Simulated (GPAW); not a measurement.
Crystal: SnSe2.

```
CELL_PARAMETERS angstrom
3.81100 0.00000 0.00000
-1.90550 3.30042 0.00000
0.00000 0.00000 6.13600
ATOMIC_POSITIONS crystal
Sn 0.00000 0.00000 0.00000
Se 0.66667 0.33333 0.75100
Se 0.33333 0.66667 0.24900
```

| Item | Value |
| --- | --- |
| Program | GPAW 26.7.0 |
| Task | relaxation of cell and atoms |
| Functional | revPBE |
| Dispersion | D3(BJ) |
| Potentials or basis | the program's PAW data sets (release 1.2.1) made for this functional |
| Cutoff | 600 eV |
| Basis | pw |
| k mesh | 6 × 6 × 3 |
| Occupations | fermi-dirac, width 0.05 eV |
| Spin | no spin polarisation |

At the start: pressure 2.2 GPa; volume 25.73 Å³/atom.

Problem. Where does the relaxation end?

Solution. Over 13 steps the energy falls by 21.9 meV/atom and the volume is 24.97 Å³/atom (-2.9 %); space group P-3m1 (No. 164, to 0.05 Å).

Step by step:
```tsv
step	energy change (eV)	largest force (eV/Å)	pressure (GPa)	volume (Å³)
1	0.0000	0.7920	2.22	77.18
2	-0.0208	0.6079	1.39	77.57
3	-0.0476	0.1147	-0.71	78.54
4	-0.0487	0.0782	-0.80	78.48
5	-0.0533	0.0381	-0.87	77.74
6	-0.0565	0.0723	-0.56	76.80
7	-0.0585	0.0394	-0.04	75.91
8	-0.0594	0.0059	0.24	75.60
9	-0.0604	0.0528	0.44	75.37
10	-0.0622	0.0954	0.58	75.12
11	-0.0643	0.1013	0.52	74.87
12	-0.0655	0.0562	0.25	74.83
13	-0.0658	0.0138	0.05	74.91
```

Final structure:
```
Sn Se
1.0
     3.81926    0.00000    0.00000
    -1.90963    3.30758    0.00000
     0.00000    0.00000    5.92966
Sn Se
1 2
Direct
  0.00000 0.00000 0.00000
  0.66667 0.33333 0.73219
  0.33333 0.66667 0.26781
```

Caveat: the real-space grid changes only in steps as the cell moves.

Timing: the revPBE+D3(BJ) cell relaxation behind this (3 atoms in its input) took 1.9 min of wall time on one thread of Intel Xeon 6975P-C (Granite Rapids). The host was shared, so the time is rough.
